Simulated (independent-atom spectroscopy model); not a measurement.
Calculated thin-foil intensities (RBEB ionisation, xraylib yields and rates) for an ideal detector. Only a fixed set of main lines is modelled (Kα, Kβ; from Sc Lℓ, Lη, Lα, Lβ1-4,6,15, Lγ1-3; from Gd Mα and Mβ, which are rough), and Siegbahn partners within 80 eV are merged at their weighted mean. Lines under 0.5 % are left out. Conditions: 80 keV beam, spectrum up to 10 keV.

Q: Which composition gives this spectrum?

```
energy (keV)  relative intensity
       0.678                 8.8
       0.693                 2.3
       0.776                99.8
       0.791                28.5
       0.866                 5.5
       3.335                 3.7
       3.606                 1.3
       3.768                98.9
       4.029                44.3
       4.101                18.1
       4.173                0.78
       4.302                13.2
       4.572                 6.0
       4.829                 3.8
       6.925               100.0
       7.649                13.5
```

In this model the signal per atom, relative to the largest, is 1.00 for the peak at 6.925, 0.989 for the peak at 3.768.

A. CoTe
B. Co₂Te
C. Co₃Te
D. CoTe₂

A: A. Assignments: 0.678 Co Lℓ, 0.693 Co Lη, 0.776 Co Lα1,2, 0.791 Co Lβ1, 0.866 Co Lβ3,4, 3.335 Te Lℓ, 3.606 Te Lη, 3.768 Te Lα1,2, 4.029 Te Lβ1, 4.101 Te Lβ3,4, 4.173 Te Lβ6, 4.302 Te Lβ2,15, 4.572 Te Lγ1, 4.829 Te Lγ2,3, 6.925 Co Kα1,2, 7.649 Co Kβ1,3. Intensity over signal per atom gives Co 100.0/1.00 ≈ 100, Te 98.9/0.989 ≈ 100, in the ratio 1 : 1.
